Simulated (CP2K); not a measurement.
# PdPt (R-3m) in CP2K: band structure with r2SCAN

Aim: the band structure of PdPt with r2SCAN.

Program: CP2K 2026.2. These are calculated values, not measurements. Logs are shortened: lines on timing, memory, paths and dates and some standing lists are left out, and cuts for length are marked.

### 1 The structure

Symmetry: R-3m, No. 166, trigonal system. The conventional cell has a = 2.767 Å, b = 2.767 Å, c = 13.681 Å, α = 90.00°, β = 90.00°, γ = 120.00°. Pt (site symmetry -3m) is surrounded by 6 Pt at 2.77 Å and 6 Pd at 2.78 Å. Pd (site symmetry -3m) has 6 Pd at 2.77 Å and 6 Pt at 2.78 Å as nearest neighbours.

The cell comes from a database or a generator and needn't be the stable form of this composition.

### 2 Band structure, r2SCAN

pdpt_bands.inp

```
&GLOBAL
  PROJECT pdpt_bands
  RUN_TYPE ENERGY_FORCE
  PRINT_LEVEL LOW
&END GLOBAL
&FORCE_EVAL
  METHOD QS
  STRESS_TENSOR ANALYTICAL
  &DFT
    BASIS_SET_FILE_NAME BASIS_MOLOPT_UZH
    POTENTIAL_FILE_NAME POTENTIAL_UZH
    &MGRID
      CUTOFF 675
      REL_CUTOFF 60
      NGRIDS 5
    &END MGRID
    &QS
      METHOD GPW
      EPS_DEFAULT 1.0E-9
    &END QS
    &KPOINTS
      SCHEME MONKHORST-PACK 11 11 11
      GAMMA_CENTERED T
      SYMMETRY T
      SYMMETRY_BACKEND SPGLIB
    &END KPOINTS
    &SCF
      SCF_GUESS ATOMIC
      EPS_SCF 1.0E-6
      MAX_SCF 100
      ADDED_MOS 16
      CHOLESKY OFF
      EPS_EIGVAL 1.0E-7
      &DIAGONALIZATION ON
        ALGORITHM STANDARD
      &END DIAGONALIZATION
      &MIXING ON
        METHOD BROYDEN_MIXING
        ALPHA 0.4
        BETA 1.5
        NBUFFER 8
      &END MIXING
      &SMEAR ON
        METHOD FERMI_DIRAC
        ELECTRONIC_TEMPERATURE [K] 116.045
      &END SMEAR
    &END SCF
    &XC
      &XC_FUNCTIONAL
        &MGGA_X_R2SCAN
        &END MGGA_X_R2SCAN
        &MGGA_C_R2SCAN
        &END MGGA_C_R2SCAN
      &END XC_FUNCTIONAL
    &END XC
    &PRINT
      &KPOINTS ON
      &END KPOINTS
      &MULLIKEN ON
      &END MULLIKEN
      &MO ON
        ENERGIES T
        OCCUPATION_NUMBERS T
        &EACH
          QS_SCF 0
        &END EACH
        ADD_LAST NUMERIC
      &END MO
      &LOWDIN ON
      &END LOWDIN
      &HIRSHFELD ON
        SHAPE_FUNCTION DENSITY
      &END HIRSHFELD
      &BAND_STRUCTURE
        FILE_NAME bands.bs
        ADDED_MOS 2
        &KPOINT_SET
          UNITS B_VECTOR
          NPOINTS 8
          SPECIAL_POINT GAMMA 0.00000000 0.00000000 0.00000000
          SPECIAL_POINT L 0.50000000 0.00000000 0.00000000
          SPECIAL_POINT B1 0.50000000 0.18711624 -0.18711624
        &END KPOINT_SET
        &KPOINT_SET
          UNITS B_VECTOR
          NPOINTS 8
          SPECIAL_POINT B 0.81288376 0.50000000 0.18711624
          SPECIAL_POINT Z 0.50000000 0.50000000 0.50000000
          SPECIAL_POINT GAMMA 0.00000000 0.00000000 0.00000000
          SPECIAL_POINT X 0.34355812 0.00000000 -0.34355812
        &END KPOINT_SET
        &KPOINT_SET
          UNITS B_VECTOR
          NPOINTS 8
          SPECIAL_POINT Q 0.65644188 0.34355812 0.00000000
          SPECIAL_POINT F 0.50000000 0.50000000 0.00000000
          SPECIAL_POINT P1 0.65644188 0.65644188 0.18711624
          SPECIAL_POINT Z 0.50000000 0.50000000 0.50000000
        &END KPOINT_SET
        &KPOINT_SET
          UNITS B_VECTOR
          NPOINTS 8
          SPECIAL_POINT L 0.50000000 0.00000000 0.00000000
          SPECIAL_POINT P 0.81288376 0.34355812 0.34355812
        &END KPOINT_SET
      &END BAND_STRUCTURE
    &END PRINT
  &END DFT
  &SUBSYS
    &CELL
      A 4.8320469961 0.0000000000 0.0000000000
      B 4.0399192903 2.6509866655 0.0000000000
      C 4.0399192903 1.2071475277 2.3601959977
      PERIODIC XYZ
    &END CELL
    &COORD
      Pt  6.4559427883 1.9290670966 1.1800979988
      Pd  0.0000000000 0.0000000000 0.0000000000
    &END COORD
    &KIND Pt
      BASIS_SET TZVP-MOLOPT-SCAN-GTH-q18
      POTENTIAL GTH-SCAN-q18
    &END KIND
    &KIND Pd
      BASIS_SET TZVP-MOLOPT-SCAN-GTH-q18
      POTENTIAL GTH-SCAN-q18
    &END KIND
    &PRINT
      &ATOMIC_COORDINATES ON
      &END ATOMIC_COORDINATES
      &CELL ON
      &END CELL
      &SYMMETRY ON
      &END SYMMETRY
    &END PRINT
  &END SUBSYS
  &PRINT
    &FORCES ON
    &END FORCES
    &STRESS_TENSOR ON
    &END STRESS_TENSOR
  &END PRINT
&END FORCE_EVAL
```

Potentials or basis: POTENTIAL_UZH Pt GTH-SCAN-q18, Pd GTH-SCAN-q18; TZVP-MOLOPT-SCAN-GTH basis.

The run is started by

```sh
OMP_NUM_THREADS=1 cp2k.psmp -i pdpt_bands.inp -o pdpt_bands.out
```

pdpt_bands.out:

```text

 CP2K| version string:                                       CP2K version 2026.2
 CP2K| Input file name                                            pdpt_bands.inp

 GLOBAL| Force Environment number                                              1
 GLOBAL| Basis set file name                                    BASIS_MOLOPT_UZH
 GLOBAL| Potential file name                                       POTENTIAL_UZH
 GLOBAL| MM Potential file name                                     MM_POTENTIAL
 GLOBAL| Coordinate file name                                      __STD_INPUT__
 GLOBAL| Method name                                                        CP2K
 GLOBAL| Project name                                                 pdpt_bands
 GLOBAL| Run type                                                   ENERGY_FORCE
 GLOBAL| FFT library                                                       FFTW3
 GLOBAL| Diagonalization library                                       ScaLAPACK
 GLOBAL| Cholesky decomposition library                                ScaLAPACK
 GLOBAL| DGEMM library                                                      BLAS
 GLOBAL| Direct generalized diagonalization requested                          F
 GLOBAL| Matrix multiplication library                                 ScaLAPACK
 GLOBAL| Global print level                                                  LOW
 GLOBAL| Total number of message passing processes                             1
 GLOBAL| Number of threads for this process                                    1
 GLOBAL| CPU model name                                                  UNKNOWN

 CELL| Volume [angstrom^3]:                                            30.233384
 CELL| Vector a [angstrom]:       4.832     0.000     0.000   |a| =     4.832047
 CELL| Vector b [angstrom]:       4.040     2.651     0.000   |b| =     4.832047
 CELL| Vector c [angstrom]:       4.040     1.207     2.360   |c| =     4.832047
 CELL| Angle (b,c), alpha [degree]:                                    33.272803
 CELL| Angle (a,c), beta  [degree]:                                    33.272803
 CELL| Angle (a,b), gamma [degree]:                                    33.272803
 CELL| Numerically orthorhombic:                                              NO
 CELL| Periodicity                                                           XYZ

 CELL_REF| Volume [angstrom^3]:                                        30.233384
 CELL_REF| Vector a [angstrom     4.832     0.000     0.000   |a| =     4.832047
 CELL_REF| Vector b [angstrom     4.040     2.651     0.000   |b| =     4.832047
 CELL_REF| Vector c [angstrom     4.040     1.207     2.360   |c| =     4.832047
 CELL_REF| Angle (b,c), alpha [degree]:                                33.272803
 CELL_REF| Angle (a,c), beta  [degree]:                                33.272803
 CELL_REF| Angle (a,b), gamma [degree]:                                33.272803
 CELL_REF| Numerically orthorhombic:                                          NO
 CELL_REF| Periodicity                                                       XYZ

[... 8 lines left out ...]
 TOTAL NUMBERS AND MAXIMUM NUMBERS

  Total number of            - Atomic kinds:                                   2
                             - Atoms:                                          2
                             - Shell sets:                                     2
                             - Shells:                                        22
                             - Primitive Cartesian functions:                 13
                             - Cartesian basis functions:                     82
                             - Spherical basis functions:                     70

  Maximum angular momentum of- Orbital basis functions:                        3
                             - Local part of the GTH pseudopotential:          2
                             - Non-local part of the GTH pseudopotential:      5

 MODULE QUICKSTEP: ATOMIC COORDINATES IN ANGSTROM

   Atom Kind Element         X             Y             Z       Z(eff)     Mass
      1    1 Pt   78      6.455943      1.929067      1.180098  18.0000 195.0840
      2    2 Pd   46      0.000000      0.000000      0.000000  18.0000 106.4200

 Crystal Symmetry Information
       International Symbol:                                                R-3m
       Point Group Symbol:                                                   -3m
       Schoenflies Symbol:                                                 D3d^5
       Number of Symmetry Operations:                                         12

 SCF PARAMETERS         Density guess:                                    ATOMIC
                        --------------------------------------------------------
[... 98 lines left out ...]
     8 Broy./Diag. 0.40E+00   18.5     0.00616775      -244.7161790069  3.25E-04
     9 Broy./Diag. 0.40E+00   18.6     0.00152858      -244.7212528249 -5.07E-03
    10 Broy./Diag. 0.40E+00   18.6     0.00276491      -244.7221294183 -8.77E-04
    11 Broy./Diag. 0.40E+00   18.8     0.00085605      -244.7185432692  3.59E-03
    12 Broy./Diag. 0.40E+00   18.9     0.00032898      -244.7192044625 -6.61E-04
    13 Broy./Diag. 0.40E+00   18.8     0.00011704      -244.7194497086 -2.45E-04
    14 Broy./Diag. 0.40E+00   19.0     0.00006299      -244.7193732991  7.64E-05
    15 Broy./Diag. 0.40E+00   19.0     0.00001444      -244.7194572360 -8.39E-05
    16 Broy./Diag. 0.40E+00   19.4     0.00000813      -244.7194367320  2.05E-05
    17 Broy./Diag. 0.40E+00   19.3     0.00000044      -244.7194339564  2.78E-06

  *** SCF run converged in    17 steps ***

  Electronic density on regular grids:        -35.9999999954        0.0000000046
  Core density on regular grids:               35.9999999832       -0.0000000168
  Total charge density on r-space grids:       -0.0000000122
  Total charge density g-space grids:          -0.0000000122

  Overlap energy of the core charge distribution:               0.00000000004011
  Self energy of the core charge distribution:               -398.67049164197402
  Core Hamiltonian energy:                                     91.89461884186952
  Hartree energy:                                              86.29311967344479
  Exchange-correlation energy:                                -24.23661587219001
  Electronic entropic energy:                                  -0.00006495815136
  Fermi energy:                                                 0.55483935634678

  Total energy:                                              -244.71943395644169
  Total energy (extrapolated to T->0):                       -244.71940147736601

 MO| EIGENVALUES AND OCCUPATION NUMBERS FOR K POINT 1
 MO|
 MO|  Index      Eigenvalue [a.u.]        Eigenvalue [eV]             Occupation
 MO|      1              -3.099790             -84.349566               2.000000
 MO|      2              -2.616351             -71.194543               2.000000
 MO|      3              -1.414946             -38.502634               2.000000
 MO|      4              -1.410777             -38.389198               2.000000
 MO|      5              -1.410777             -38.389197               2.000000
 MO|      6              -1.333154             -36.276973               2.000000
[... 553 lines left out ...]
 MO|     33               1.732480              47.143191               0.000000
 MO|     34               1.807618              49.187785               0.000000
 MO| Sum:                                                              38.000000
 MO| E(Fermi):            0.554839 a.u.         15.097947 eV
 MO| Band gap:            0.004765 a.u.          0.129666 eV

 [... the levels of further k-points ...]

 !-----------------------------------------------------------------------------!
                     Mulliken Population Analysis

 #  Atom  Element  Kind  Atomic population                           Net charge
       1     Pt       1         18.127302                             -0.127302
       2     Pd       2         17.872698                              0.127302
 # Total charge                             36.000000                 -0.000000

 !-----------------------------------------------------------------------------!

 !-----------------------------------------------------------------------------!
                           Hirshfeld Charges

  #Atom  Element  Kind  Ref Charge     Population                    Net charge
      1       Pt     1      18.000         18.125                        -0.125
      2       Pd     2      18.000         17.875                         0.125

  Total Charge                                                           -0.000
 !-----------------------------------------------------------------------------!

 LOWDIN POPULATION ANALYSIS

 #  Atom  Element  Kind  Atomic population                           Net charge
       1     Pt       1         17.512132                              0.487868
       2     Pd       2         18.487868                             -0.487868
 # Total charge                             36.000000                 -0.000000

 KPOINTS| Band Structure Calculation
 KPOINTS| Number of k-point sets                                               4
 KPOINTS| Number of added MOs/bands                                            2
 KPOINTS| Number of k-points in set    1                                      17
 KPOINTS| In units of b-vector [2pi/Bohr]
 KPOINTS| Special point     1       GAMMA     0.000000     0.000000     0.000000
 KPOINTS| Special point     2           L     0.500000     0.000000     0.000000
 KPOINTS| Special point     3          B1     0.500000     0.187116    -0.187116
 KPOINTS| Number of k-points in set    2                                      25
 KPOINTS| In units of b-vector [2pi/Bohr]
 KPOINTS| Special point     1           B     0.812884     0.500000     0.187116
 KPOINTS| Special point     2           Z     0.500000     0.500000     0.500000
 KPOINTS| Special point     3       GAMMA     0.000000     0.000000     0.000000
 KPOINTS| Special point     4           X     0.343558     0.000000    -0.343558
 KPOINTS| Number of k-points in set    3                                      25
 KPOINTS| In units of b-vector [2pi/Bohr]
 KPOINTS| Special point     1           Q     0.656442     0.343558     0.000000
 KPOINTS| Special point     2           F     0.500000     0.500000     0.000000
 KPOINTS| Special point     3          P1     0.656442     0.656442     0.187116
 KPOINTS| Special point     4           Z     0.500000     0.500000     0.500000
 KPOINTS| Number of k-points in set    4                                       9
 KPOINTS| In units of b-vector [2pi/Bohr]
 KPOINTS| Special point     1           L     0.500000     0.000000     0.000000
 KPOINTS| Special point     2           P     0.812884     0.343558     0.343558

 ENERGY| Total FORCE_EVAL ( QS ) energy [hartree]           -244.719430531592593

 FORCES| Atomic forces [hartree/bohr]
 FORCES|   Atom     x               y               z               |f|
 FORCES|      1 -2.70178511E-11 -5.25269978E-12 -1.13696042E-11   2.97795741E-11
 FORCES|      2  2.15928705E-11  3.73824545E-12  1.08928884E-11   2.44720566E-11
 FORCES| Sum    -5.42498059E-12 -1.51445433E-12 -4.76715784E-13
 FORCES| Total atomic force                                       5.65254317E-12

 STRESS| Analytical stress tensor [bar]
 STRESS|                        x                   y                   z
 STRESS|      x        3.23606637634E+04  -4.08996381722E+03  -2.50200862905E+03
 STRESS|      y       -4.08996381722E+03   4.48263327864E+04  -7.47633315246E+02
 STRESS|      z       -2.50200862905E+03  -7.47633315246E+02   4.55910887106E+04
 STRESS| 1/3 Trace                                             4.09260284201E+04
 STRESS| Determinant                                           6.50582406836E+13

 STRESS| Eigenvectors and eigenvalues of the analytical stress tensor [bar]
 STRESS|                        1                   2                   3
 STRESS| Eigenvalues   3.06812168251E+04   4.60484129201E+04   4.60484555152E+04
 STRESS|      x           0.943775513202     -0.324068752127      0.065323996930
 STRESS|      y           0.282004429217      0.686089432701     -0.670637601270
 STRESS|      z           0.172514586578      0.651353002780      0.738903229921
```

Run time: 6.4 min. Hardware: 1 thread of Arm Neoverse V2, shared host; peak memory 0.59 GiB.

What came out:

```
Free energy            : -6659.1544 eV
Pressure               : 4.1 GPa
Band gap on the k mesh : none (metal or under the smearing width)
Mulliken charges       : Pt -0.13; Pd +0.13 e
Hirshfeld charges      : Pt -0.12; Pd +0.12 e
```

Stress tensor (GPa, compression positive):
```
 3.24 -0.41 -0.25
-0.41  4.48 -0.07
-0.25 -0.07  4.56
```

Levels at the corners of the path, in eV from the Fermi level:
| point | band 15 | band 16 | band 17 | band 18 | band 19 | band 20 | band 21 | band 22 |
| --- | --- | --- | --- | --- | --- | --- | --- | --- |
| Γ | -3.16 | -1.47 | -1.47 | 0.03 | 0.03 | 0.60 | 6.92 | 16.92 |
| L | -1.96 | -1.86 | 0.01 | 0.41 | 3.36 | 3.94 | 8.66 | 9.12 |
| B1 | -1.81 | -1.81 | -0.28 | -0.10 | 5.52 | 6.68 | 6.96 | 8.16 |
| B | -1.81 | -1.81 | -0.28 | -0.10 | 5.52 | 6.68 | 6.96 | 8.16 |
| Z | -2.77 | -2.77 | -1.30 | -1.30 | -1.21 | -1.21 | 14.53 | 15.10 |
| Γ | -3.16 | -1.47 | -1.47 | 0.03 | 0.03 | 0.60 | 6.92 | 16.92 |
| X | -1.97 | -1.57 | -0.45 | -0.11 | 5.32 | 6.46 | 7.52 | 9.02 |
| Q | -1.97 | -1.57 | -0.45 | -0.11 | 5.32 | 6.46 | 7.52 | 9.02 |
| F | -0.03 | 0.09 | 0.49 | 0.54 | 0.66 | 3.04 | 6.55 | 10.89 |
| P1 | -0.27 | -0.27 | -0.04 | 0.41 | 2.01 | 2.85 | 6.68 | 11.74 |
| Z | -2.77 | -2.77 | -1.30 | -1.30 | -1.21 | -1.21 | 14.53 | 15.10 |
| L | -1.96 | -1.86 | 0.01 | 0.41 | 3.36 | 3.94 | 8.66 | 9.12 |
| P | -0.27 | -0.27 | -0.04 | 0.41 | 2.01 | 2.85 | 6.68 | 11.74 |

Caveat: Mulliken charges move with the basis; spin-orbit coupling is left out, which moves the levels of the heavy elements; the basis of atomic orbitals isn't converged, which shifts pressures, moduli and gaps.
